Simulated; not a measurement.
# MnPt3 (Pm-3m): a series of runs, part 2 of 2

### 4 Single point, r2SCAN, collinear spin, ferromagnetic start, 14.53 Å³/atom (volume scaled by 0.98)

File input.yaml:

```yaml
crystal:
  lattice:
    - [3.8738247147, 0.0, 0.0]
    - [0.0, 3.8738247147, 0.0]
    - [0.0, 0.0, 3.8738247147]
  atoms:
    - { symbol: Pt, position: [0.5, 0.5, 0.0] }
    - { symbol: Pt, position: [0.5, 0.0, 0.5] }
    - { symbol: Pt, position: [0.0, 0.5, 0.5] }
    - { symbol: Mn, position: [0.0, 0.0, 0.0], spin: 4.0 }
hamiltonian:
  xc: r2scan
  pseudopotentials: { kind: paw }
magnetization:
  spin_polarized: true
kpoints:
  mp_grid: { grid: [7, 7, 7] }
scf:
  occupations: { method: fermi_dirac, width: 0.05 }
output:
  forces: true
  stress: true
  eigenvalues: true
  write_density: true
  write_potential: true
  elf: true
  volumetric_format: npy
```

Run with:

```console
> dft run input.yaml --threads 2 --pin off --max-ram 5632MiB --backend cpu --events-out ev --progress --plain --runs-dir out
```

Run time: 21 s. Hardware: 2 threads of Intel Xeon at 2.70GHz, shared host; peak memory 0.57 GiB.

Results (log left out):

```yaml
Free_energy: -41516.4156 eV
Pressure: 6.3 GPa
Band_gap_on_the_k_mesh: none (metal or under the smearing width)
Net_moment: 4.40 μB per cell
Absolute_moment: 4.83 μB per cell
Site_moments: Pt +0.16; Mn +3.99 μB
```

Caveat: the magnetic or orbital state may not be the lowest; the PAW data sets come from PBE, with cores solved anew for the run's functional, which leaves a small shift of forces and pressure.

### 5 Single point, r2SCAN, collinear spin, ferromagnetic start, 14.83 Å³/atom

input.yaml: that of step 4 with these lines changed.

```diff
@@ -2,5 +2,5 @@
   lattice:
-    - [3.8738247147, 0.0, 0.0]
-    - [0.0, 3.8738247147, 0.0]
-    - [0.0, 0.0, 3.8738247147]
+    - [3.9, 0.0, 0.0]
+    - [0.0, 3.9, 0.0]
+    - [0.0, 0.0, 3.9]
   atoms:
```

Run with:

```console
> dft run input.yaml --threads 2 --pin off --max-ram 5632MiB --backend cpu --events-out ev --progress --plain --runs-dir out
```

Wall time 20 s (2 threads of Intel Xeon at 2.70GHz, shared host); peak memory 0.58 GiB.

The run converged. Its results:

- Free energy: -41516.4432 eV
- Pressure: 1.2 GPa
- Band gap on the k mesh: none (metal or under the smearing width)
- Net moment: 4.41 μB per cell
- Absolute moment: 4.85 μB per cell
- Site moments: Pt +0.16; Mn +4.02 μB

Caveat: the magnetic or orbital state may not be the lowest; the PAW data sets come from PBE, with cores solved anew for the run's functional, which leaves a small shift of forces and pressure.

### 6 Single point, r2SCAN, collinear spin, ferromagnetic start, 15.13 Å³/atom (volume scaled by 1.02)

input.yaml: that of step 5 with these lines changed.

```diff
@@ -2,5 +2,5 @@
   lattice:
-    - [3.9, 0.0, 0.0]
-    - [0.0, 3.9, 0.0]
-    - [0.0, 0.0, 3.9]
+    - [3.9258285673, 0.0, 0.0]
+    - [0.0, 3.9258285673, 0.0]
+    - [0.0, 0.0, 3.9258285673]
   atoms:
```

Potentials or basis: built-in PAW.

Run with:

```console
> dft run input.yaml --threads 2 --pin off --max-ram 5632MiB --backend cpu --events-out ev --progress --plain --runs-dir out
```

Wall time 20 s (2 threads of Intel Xeon at 2.70GHz, shared host); peak memory 0.58 GiB.

The run converged. Its results:

```yaml
Free_energy: -41516.4355 eV
Pressure: -3.2 GPa
Band_gap_on_the_k_mesh: none (metal or under the smearing width)
Net_moment: 4.43 μB per cell
Absolute_moment: 4.88 μB per cell
Site_moments: Pt +0.15; Mn +4.06 μB
```

Caveat: the magnetic or orbital state may not be the lowest; the PAW data sets come from PBE, with cores solved anew for the run's functional, which leaves a small shift of forces and pressure.

### 7 Single point, r2SCAN, collinear spin, ferromagnetic start, 15.42 Å³/atom (volume scaled by 1.04)

input.yaml: that of step 6 with these lines changed.

```diff
@@ -2,5 +2,5 @@
   lattice:
-    - [3.9258285673, 0.0, 0.0]
-    - [0.0, 3.9258285673, 0.0]
-    - [0.0, 0.0, 3.9258285673]
+    - [3.9513216749, 0.0, 0.0]
+    - [0.0, 3.9513216749, 0.0]
+    - [0.0, 0.0, 3.9513216749]
   atoms:
```

Run with:

```console
> dft run input.yaml --threads 2 --pin off --max-ram 5632MiB --backend cpu --events-out ev --progress --plain --runs-dir out
```

Wall time 19 s (2 threads of Intel Xeon at 2.70GHz, shared host); peak memory 0.58 GiB.

It converged, with:

| Property | Result |
| --- | --- |
| Free energy | -41516.3970 eV |
| Pressure | -7.1 GPa |
| Band gap on the k mesh | none (metal or under the smearing width) |
| Net moment | 4.45 μB per cell |
| Absolute moment | 4.91 μB per cell |
| Site moments | Pt +0.15; Mn +4.10 μB |

Caveat: the magnetic or orbital state may not be the lowest; the PAW data sets come from PBE, with cores solved anew for the run's functional, which leaves a small shift of forces and pressure.

### 8 Single point, r2SCAN, collinear spin, ferromagnetic start, 15.72 Å³/atom (volume scaled by 1.06)

input.yaml: that of step 7 with these lines changed.

```diff
@@ -2,5 +2,5 @@
   lattice:
-    - [3.9513216749, 0.0, 0.0]
-    - [0.0, 3.9513216749, 0.0]
-    - [0.0, 0.0, 3.9513216749]
+    - [3.9764900074, 0.0, 0.0]
+    - [0.0, 3.9764900074, 0.0]
+    - [0.0, 0.0, 3.9764900074]
   atoms:
@@ -23,5 +23 @@
   eigenvalues: true
-  write_density: true
-  write_potential: true
-  elf: true
-  volumetric_format: npy
```

Run with:

```console
> dft run input.yaml --threads 2 --pin off --max-ram 5632MiB --backend cpu --events-out ev --progress --plain --runs-dir out
```

It took 17 s on 2 threads of Intel Xeon at 2.70GHz, shared host; peak memory 0.58 GiB.

Results (log left out):

```
Free energy            : -41516.3319 eV
Pressure               : -10.4 GPa
Band gap on the k mesh : none (metal or under the smearing width)
Net moment             : 4.50 μB per cell
Absolute moment        : 4.95 μB per cell
Site moments           : Pt +0.15; Mn +4.14 μB
```

Caveat: the magnetic or orbital state may not be the lowest; the PAW data sets come from PBE, with cores solved anew for the run's functional, which leaves a small shift of forces and pressure.

### 9 Equation of state, r2SCAN, collinear spin, ferromagnetic start

Potentials or basis: built-in PAW.

This step only gathers the single runs of the series.

Results:

```yaml
Equilibrium_volume: 14.91 Å³/atom
Bulk_modulus: 230 GPa
Pressure_derivative_of_the_bulk_modulus: 5.7
```

Energy against volume, from the lowest point:
```tsv
volume (Å³/atom)	energy (meV/atom)
13.940	52.21
14.237	23.86
14.533	6.90
14.830	0.00
15.126	1.93
15.423	11.56
15.720	27.82
```

Caveat: the magnetic or orbital state may not be the lowest; the PAW data sets were made with another functional, which shifts forces and pressure a little. The run has no spin-orbit coupling, so splittings on Pt are missing.
